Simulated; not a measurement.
## CaIn: strain energy, fitted

CaIn, Pm-3m, a = 3.862 Å. The structure is a Materials Project entry; whether it is the stable form wasn't checked. The program: PBE, PAW, 420 eV, Γ-centred 12×12×12 mesh on 2 atoms, Gaussian smearing 0.10 eV; no spin polarisation. Series: strain along c alone, the other axes held, atoms fixed by symmetry; x is the strain in per cent. y is the free energy over the unstrained cell, V0 = 28.811 Å³/atom.

```tsv
x (%)	y (meV/atom)
-6.0	?
-4.0	7.20
-2.0	1.63
0.0	0.00
2.0	1.30
4.0	5.14
6.0	11.30
```

Problem. Fit y = c2 x² + c3 x³ to the other rows, turn c2 into a modulus, and predict the missing energy.

Solution. Least squares on the rows shown. y = 0.39148 x² − 0.013421 x³. In eV per unit strain² c2 is 3.915; this is C33 with relaxed ions (E = ½ C33 V0 ε²): 2 × 3.915 × 160.2 / (28.811) = 44 GPa. With a term in x⁴ added, the coefficient of x² becomes 0.3645, 7 % less, which shows how far this figure hangs on the form. At x = -6.0 the fit asked for gives 16.99 meV/atom. The run gave 16.93 meV/atom, so the fit is 0.06 meV/atom too high, within the rms miss on the fitted rows (0.15 meV/atom).

Time and hardware: 7 of the runs behind this (PBE single point; inputs of 2 atoms) took 4.6 to 15 s of wall time each (median 11 s), on one thread (processor not recorded). Launch command: `dft run input.yaml --threads 1 --pin off --max-ram 1331MiB --backend cpu --events-out ev --progress --plain --runs-dir out`. The program was a development build.
